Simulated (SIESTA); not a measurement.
Te3As2 (Kalgoorlieite):

```
CELL_PARAMETERS angstrom
7.17865 -2.00995 0.00000
7.17865 2.00995 0.00000
-0.88117 0.00000 9.85970
ATOMIC_POSITIONS crystal
Te 0.62560 0.62560 0.96450
Te 0.37440 0.37440 0.03550
Te 0.22230 0.22230 0.66100
Te 0.77770 0.77770 0.33900
Te 0.97110 0.97110 0.71320
Te 0.02890 0.02890 0.28680
As 0.38670 0.38670 0.55940
As 0.61330 0.61330 0.44060
As 0.79740 0.79740 0.85920
As 0.20260 0.20260 0.14080
```

* Program: SIESTA 5.4.2
* Task: single point
* Functional: PBEsol
* Potentials or basis: PseudoDojo 0.4 standard (PBEsol files)
* Basis: DZP (energy shift 0.003 Ry; two zetas on semicore shells)
* Grid cutoff: 500 Ry
* Energy shift: 0.003 Ry
* k mesh: 7 × 7 × 3
* Occupations: fermi-dirac, width 0.05 eV
* Spin: no spin polarisation

On this cell: pressure 1.4 GPa; largest force 0.660 eV/Å; band gap on the k mesh 0.38 eV, indirect (least direct gap 0.40 eV).

The same run follows on a disturbed copy (atoms moved at random, drawn with an rms of 0.05 Å):

```
Te As
1.0
     7.17865   -2.00995    0.00000
     7.17865    2.00995    0.00000
    -0.88117    0.00000    9.85970
Te As
6 4
Direct
  0.61657 0.63059 0.96362
  0.37391 0.36895 0.03337
  0.22778 0.21483 0.65736
  0.77830 0.78217 0.33752
  0.97424 0.96806 0.71534
  0.03244 0.02585 0.28684
  0.38903 0.37780 0.56080
  0.60755 0.61811 0.43896
  0.80269 0.79014 0.85413
  0.19763 0.20577 0.13808
```

Task: What does the disturbed cell give?

Result: The energy moves by +2.2 meV/atom; pressure 1.4 GPa; largest force 0.959 eV/Å; band gap on the k mesh 0.37 eV, indirect (least direct gap 0.39 eV).

Forces in eV/Å, atoms in the order of the input:
```
Te  -0.321 -0.092 -0.215
Te   0.553 -0.036  0.074
Te  -0.892  0.061  0.183
Te   0.334 -0.003  0.007
Te   0.165 -0.019  0.264
Te  -0.373  0.141 -0.403
As   0.532  0.035 -0.797
As   0.157 -0.152  0.599
As   0.022  0.059 -0.055
As  -0.176  0.007  0.344
```

Stress tensor (GPa, compression positive):
```
 2.38 -0.06 -0.30
-0.06  1.20 -0.12
-0.30 -0.12  0.75
```

Caveats: spin-orbit coupling is left out, which moves the levels of the heavy elements; an odd mesh through Γ misses points on the zone boundary, where band edges often lie; the basis of atomic orbitals isn't converged, which shifts pressures, moduli and gaps.

Run times: of two timed runs behind this (PBEsol single point; inputs of 10 atoms), the shorter needed 7.2 min of wall time and the longer 11 min, on one thread of AMD EPYC 7R43 (Zen 3). Launch command: `siesta Te3As2.fdf > Te3As2.out 2>&1`. The hosts were shared with other jobs.
